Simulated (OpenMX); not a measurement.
## Mg2Ge: equation of state with PBE

Crystal: Mg2Ge.

```
Ge Mg
1.0
     0.00000    3.18900    3.18900
     3.18900    0.00000    3.18900
     3.18900    3.18900    0.00000
Ge Mg
1 2
Direct
  0.00000 0.00000 0.00000
  0.75000 0.75000 0.75000
  0.25000 0.25000 0.25000
```

```yaml
Program: OpenMX 3.8.5
Task: equation of state
Functional: PBE
Potentials_or_basis: OpenMX 2013 PBE set, Ge7.0-s2p2d1, Mg7.0-s3p2, fixed grid of 50 × 50 × 50 points
k_mesh: 7 × 7 × 7
Occupations: fermi-dirac, width 0.05 eV
Spin: no spin polarisation
Mixing_scheme: rmm-diisk
SCF_threshold: 1e-08 Ha
Solver: band
Grid_points_held_for_all_volumes: 50 × 50 × 50
```

```yaml
Equilibrium_volume: "23.01 Å³/atom (rough: see the caveat)"
Bulk_modulus: 43 GPa (rough)
```

Energy against volume, from the lowest point:
```tsv
volume (Å³/atom)	energy (meV/atom)
20.324	53.31
20.756	36.03
21.188	22.55
21.621	12.65
22.053	5.76
22.486	1.58
22.918	0.00
```

Caveat: the minimum lies near or beyond the end of the volumes run; volumes in these bases differ from converged ones by about 1 %, for some elements by several; the basis of atomic orbitals isn't converged, which shifts pressures, moduli and gaps.
